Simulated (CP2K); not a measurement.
Runs of CP2K 2026.2 on CSO. It takes space group R3m (No. 160, trigonal). The conventional cell has a = 6.588 Å, b = 6.588 Å, c = 6.071 Å, α = 90.00°, β = 90.00°, γ = 120.00°. S (site symmetry 3m) is surrounded by 1 C at 1.56 Å. O (site symmetry 3m) has 1 C at 1.18 Å as nearest neighbours. C (site symmetry 3m) is surrounded by 1 O at 1.18 Å. The cell comes from a database or a generator and needn't be the stable form of this composition.

```csv
task,level,potentials or basis,cell,EPS_DEFAULT,NGRIDS,points a segment of the path (NPOINTS),bands added on the path,gap on the mesh (eV),pressure (GPa),largest force (eV/Å)
band structure,LDA,"GTH_POTENTIALS S GTH-PADE-q6, O GTH-PADE-q6, C GTH-PADE-q4; TZVP-MOLOPT-PBE-GTH basis",as given,1.0E-10,5,10,4,(a),-1.6,0.79
single point,PBEsol,"POTENTIAL_UZH S GTH-PBE-q6, O GTH-PBE-q6, C GTH-PBE-q4; TZVP-MOLOPT-PBE-GTH basis",as given,1.0E-10,5,-,-,4.94,0.6,0.60
band structure,PBEsol,"POTENTIAL_UZH S GTH-PBE-q6, O GTH-PBE-q6, C GTH-PBE-q4; TZVP-MOLOPT-PBE-GTH basis",as given,1.0E-9,5,8,2,4.94,0.6,0.60
single point,PBEsol,"POTENTIAL_UZH S GTH-PBE-q6, O GTH-PBE-q6, C GTH-PBE-q4; TZVP-MOLOPT-PBE-GTH basis","atoms moved at random, drawn with an rms of 0.05 Å",1.0E-10,4,-,-,4.69,-0.8,1.80
```

Alike in all rows: no spin polarisation; k mesh 7 × 7 × 7; smearing fermi-dirac 0.05 eV.

Q: Fill in the values left out.

A: (a) 4.86.

Caveats: the basis of atomic orbitals isn't converged, which shifts pressures, moduli and gaps; the potentials were made for another functional, which shifts forces and pressure (some runs); an odd mesh through Γ misses points on the zone boundary, where band edges often lie (some runs).

Wall-clock times with 3 atoms in the input: LDA band structure, 12 s; PBEsol band structure, 12 s; PBEsol single point (2 runs), 14 to 22 s each. They ran on one thread of Arm Neoverse V1. Launch command of the longest: `OMP_NUM_THREADS=1 cp2k.psmp -i cso_scf.inp -o cso_scf.out`. The times give a sense of scale, and aren't a controlled comparison. The hosts were shared with other jobs.
